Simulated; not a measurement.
## Elastic constants of Ti3AlC2: input and output

The calculation used DFT PBEsol, scalar-relativistic, plane waves, PAW.

Launched with:
```bash
dft run input.yaml --threads 4 --pin off --max-ram 12288MiB --backend cpu --events-out ev --progress --plain --runs-dir out
```

Input (bare energies are in eV):
```yaml
crystal:
  lattice:
    - [3.0504813084, 0.0, 0.0]
    - [-1.5252406542, 2.6417943068, 0.0]
    - [0.0, 0.0, 18.5134306823]
  atoms:
    - { symbol: Ti, position: [0.0, 0.0, 0.0] }
    - { symbol: Ti, position: [0.0, 0.0, 0.5] }
    - { symbol: Ti, position: [0.3333333333, 0.6666666667, 0.1268973813] }
    - { symbol: Ti, position: [0.6666666667, 0.3333333333, 0.6268973813] }
    - { symbol: Ti, position: [0.3333333333, 0.6666666667, 0.3731026187] }
    - { symbol: Ti, position: [0.6666666667, 0.3333333333, 0.8731026187] }
    - { symbol: Al, position: [0.0, 0.0, 0.25] }
    - { symbol: Al, position: [0.0, 0.0, 0.75] }
    - { symbol: C, position: [0.3333333333, 0.6666666667, 0.5691278897] }
    - { symbol: C, position: [0.6666666667, 0.3333333333, 0.0691278897] }
    - { symbol: C, position: [0.3333333333, 0.6666666667, 0.9308721103] }
    - { symbol: C, position: [0.6666666667, 0.3333333333, 0.4308721103] }
basis:
  ecutwfc: 420
kpoints:
  mp_grid: { grid: [12, 12, 2] }
hamiltonian:
  xc: pbesol
scf:
  occupations: { method: fermi_dirac, width: 0.15 }
output:
  forces: true
  stress: true
  eigenvalues: true
elastic:
  mode: relaxed_ion
  amplitude: 0.005
  stencil: two_point
```

From the output:
```
--- Elastic constants: 3 strain directions × 2 members + reference (group order 24) ---
  dense FFT box of the reference and of every strained cell: 24×24×125
  strains applied: 11, 33, 23; error gains: componentwise 1.00 (the most a stress slope's error grows in a printed constant), spectral 1.41 (1 for all six strains in a standard setting)
  C = ∂σ_k/∂η_j (tension-positive GPa; Voigt order 11 22 33 23 13 12):
       368.045     82.108     75.277      0.000      0.000      0.000
        82.108    368.045     75.277      0.000      0.000      0.000
        75.280     75.280    306.998      0.000      0.000     -0.000
         0.000      0.000      0.000    127.575      0.000      0.000
         0.000      0.000      0.000      0.000    127.575      0.000
        -0.000      0.000      0.000      0.000      0.000    142.969
  reference stress σ⁰ (GPa):     -0.001     -0.001     -0.000     -0.000     -0.000     -0.000
  C* (energy form; C + prestress term) asymmetry max|C*_kj − C*_jk| = 4.222e-3 GPa — a small one proves nothing (zero by symmetry where the batch's group is 432, −43m or m−3m); a large one is finite-difference/SCF noise where every solve ...
  moduli (Voigt/Reuss/Hill, GPa): K = 167.60/166.26/166.93   G = 133.65/133.00/133.33   E = 315.88   ν = 0.185
  mechanically stable: yes (min eigenvalue of sym C = 127.58 GPa)
  strain η (Voigt 11):  stress-route row diagonal C_11 = 368.04 GPa, energy-path curvature d²(F+E_count+ΔE)/dδ²/Ω₀ = 368.02 GPa
         δ    σ_11 (GPa) F (eV) n_scf n_hpsi n_pw
    -5.000e-3      -1.8686      -16889.4292626      10   87676   2933   relax 6 steps, max|allowed force component| 5.21e-7 eV/Å
     5.000e-3       1.8119      -16889.4293600      12   98853   2956   relax 4 steps, max|allowed force component| 1.05e-5 eV/Å
  strain η (Voigt 33):  stress-route row diagonal C_33 = 307.00 GPa, energy-path curvature d²(F+E_count+ΔE)/dδ²/Ω₀ = 307.08 GPa
         δ    σ_33 (GPa) F (eV) n_scf n_hpsi n_pw
    -5.000e-3      -1.5575      -16889.4300412      10   38909   2925   relax 5 steps, max|allowed force component| 2.75e-7 eV/Å
     5.000e-3       1.5125      -16889.4300671      10   39009   2956   relax 3 steps, max|allowed force component| 5.72e-6 eV/Å
  strain η (Voigt 23):  stress-route row diagonal C_44 = 127.58 GPa, energy-path curvature d²(F+E_count+ΔE)/dδ²/Ω₀ = 127.63 GPa
         δ    σ_23 (GPa) F (eV) n_scf n_hpsi n_pw
    -5.000e-3      -0.6379      -16889.4321213      14  108835   2940   relax 6 steps, max|allowed force component| 2.03e-5 eV/Å
     5.000e-3       0.6379      -16889.4321213      14  108857   2940   relax 5 steps, max|allowed force component| 2.63e-6 eV/Å
```

The run took 7.7 min on 4 threads of AMD EPYC 7R43 64-Core Processor (Zen 3), with other jobs on the host, peak memory 1.2 GiB.

In a metal, frequencies and elastic constants depend on the k mesh and the smearing, soft modes and shear constants most.